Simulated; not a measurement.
# All-electron card of Zr$_{2}$SN$_{2}$

```yaml
crystal:
  lattice:
    - [3.60500, 0.00000, 0.00000]
    - [-1.80250, 3.12202, 0.00000]
    - [0.00000, 0.00000, 6.41200]
  atoms:
    - { symbol: Zr, position: [0.66667, 0.33333, 0.27930] }
    - { symbol: Zr, position: [0.33333, 0.66667, 0.72070] }
    - { symbol: S, position: [0.00000, 0.00000, 0.00000] }
    - { symbol: N, position: [0.66667, 0.33333, 0.62870] }
    - { symbol: N, position: [0.33333, 0.66667, 0.37130] }
```

Atoms are numbered in the order listed.

The conventional cell has a = 3.605 Å, b = 3.605 Å, c = 6.412 Å, α = 90.00°, β = 90.00°, γ = 120.00°. Around Zr (atom 1) lie 4 N at 2.16 to 2.24 Å. S (atom 3) is surrounded by 6 Zr at 2.75 Å. N (atom 4) is surrounded by 4 Zr at 2.16 to 2.24 Å.

The cell comes from COD entry 4124522, which wasn't checked; take it as a given geometry.

Methods: DFT, PBE, all-electron LAPW, scalar-relativistic; DFT, PBE, PAW with the program's default frozen-core files, scalar-relativistic.

For LAPW: a Γ-centred 6×6×3 k mesh, Fermi–Dirac smearing of 0.01 eV, basis error target 0.5 meV/atom, no spin polarisation. PAW takes a cutoff of 420 eV at this cell. The runs share mesh, smearing and spin set-up. Values come from LAPW unless marked.

- Pressure at this cell: -0.61 GPa
- Band gap: 0.82 eV, indirect from Γ to K (0.333, 0.333, 0)
- Stress xx, yy, zz (compression positive): -0.95, -0.95, 0.07 GPa
- Largest force: 2.450 eV/Å on Zr1
- Smallest direct gap on the path: 1.36 eV
- Löwdin charges (with 0.14 e of the cell spilling out of the atomic basis, so their sizes and signs hang on that basis): Zr1 1.04, S3 -0.48, N4 -0.73 e
- Bader charges (from the PAW run): Zr1 +2.23, S3 -1.29, N4 -1.59 e
- Volume per atom: 97.4 bohr³

Of two timed runs behind this (inputs of 5 atoms), the shorter needed 23 s of wall time and the longer 41 s, on 2 threads (processor not recorded). The program was a development build.
